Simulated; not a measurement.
**EuZn2P2 (P-3m1): equation of state**

The task here is to estimate one member of a computed series from the others.

Method: DFT r²SCAN, scalar-relativistic, plane waves, PAW.

2 further runs of the same task are left out: 2 that didn't finish. Runs told in other sessions of the task aren't counted.

## The starting structure

It takes space group P-3m1 (No. 164, trigonal). Conventional cell: a = 4.058 Å, b = 4.058 Å, c = 6.891 Å, α = 90.00°, β = 90.00°, γ = 120.00°. Around Eu (site symmetry -3m) lie 6 P at 2.99 Å. P (site symmetry 3m) is surrounded by 4 Zn at 2.44 to 2.51 Å and 3 Eu at 2.99 Å. Around Zn (site symmetry 3m) lie 4 P at 2.44 to 2.51 Å.

Coordinates:

```cif
data_structure
_symmetry_space_group_name_H-M 'P 1'
_symmetry_Int_Tables_number 1
_cell_length_a 4.0582
_cell_length_b 4.0582
_cell_length_c 6.8914
_cell_angle_alpha 90.000
_cell_angle_beta 90.000
_cell_angle_gamma 120.000
_cell_volume 98.29
loop_
_atom_site_label
_atom_site_type_symbol
_atom_site_fract_x
_atom_site_fract_y
_atom_site_fract_z
_atom_site_occupancy
Eu1 Eu 0.00000 0.00000 0.00000 1
P1 P 0.66667 0.33333 0.73047 1
P2 P 0.33333 0.66667 0.26953 1
Zn1 Zn 0.66667 0.33333 0.36654 1
Zn2 Zn 0.33333 0.66667 0.63346 1
```

This cell comes from an earlier session at r²SCAN: 19.658 Å³/atom at 0.04 GPa, on a 8×8×4 mesh.

Volume factors to run: 0.980, 1.020, 0.960, 1.040, 1.070.

The first run:

input.yaml reads:

```yaml
crystal:
  lattice:
    - [4.0309375589, 0.0, 0.0]
    - [-2.0154687794, 3.4908943271, 0.0]
    - [0.0, 0.0, 6.845195651]
  atoms:
    - { symbol: Eu, position: [0.0, 0.0, 0.0], spin: 7.47 }
    - { symbol: P, position: [0.6666666667, 0.3333333333, 0.7304666549] }
    - { symbol: P, position: [0.3333333333, 0.6666666667, 0.2695333451] }
    - { symbol: Zn, position: [0.6666666667, 0.3333333333, 0.3665357929] }
    - { symbol: Zn, position: [0.3333333333, 0.6666666667, 0.6334642071] }
basis:
  ecutwfc: 500
  ecutrho_ratio: 4
kpoints:
  mp_grid: { grid: [8, 8, 4] }
hamiltonian:
  xc: r2scan
scf:
  occupations: { method: gaussian, width: 0.05 }
output:
  forces: true
  stress: true
  eigenvalues: true
  populations: true
magnetization:
  spin_polarized: true
relax:
  f_tol: 0.01
  max_steps: 40
  cell: { stress_tol: 0.1, fix: [volume] }
```

The run is started by

```sh
dft run input.yaml --threads 4 --pin off --max-ram 7168MiB --backend cpu --events-out ev --progress --plain --runs-dir out
```

Among the steps run: Volume × 0.980; Scaling the volume by 1.020; At 0.960 of the relaxed volume; Volume × 1.040; Volume × 1.070.

One of the session's tables, all rows but one given; the rest of the session is left out.

It belongs to the step «Energy and pressure against volume». 

```
volume (Å³/atom)  energy (meV/atom)  pressure (GPa)  moment of atom 1 (μB)
          18.871               7.77            3.24                   6.76
          19.265               1.91            1.55                   6.78
          19.658               0.00            0.04                   6.79
          20.051               1.63           -1.33                   6.80
          20.444                  ?               ?                      ?
          21.034              18.75           -4.15                   6.83
```

Estimate the missing values for volume (Å³/atom) = 20.444.

Worked estimate for «energy (meV/atom)». A straight line through the neighbours (20.051, 1.63) and (21.034, 18.75) gives 1.63 + (18.75 − 1.63) × (20.444 − 20.051) / (21.034 − 20.051) = 8.47; a parabola fitted to 3 rows on both sides gives 6.24.

As computed: energy (meV/atom): 6.40; pressure (GPa): -2.54; moment of atom 1 (μB): 6.82. In «energy (meV/atom)» the line misses by +2.07 and the parabola by -0.16.

Caveats from the session: Warnings in the runs' records: given moment on shells, stability check not made.

Time and hardware: 6 of the runs behind this (inputs of 5 atoms) took 39 to 55 s of wall time each (median 43 s), on 4 threads of Arm Neoverse V2. The hosts were shared, so the times are rough. The program was a development build.
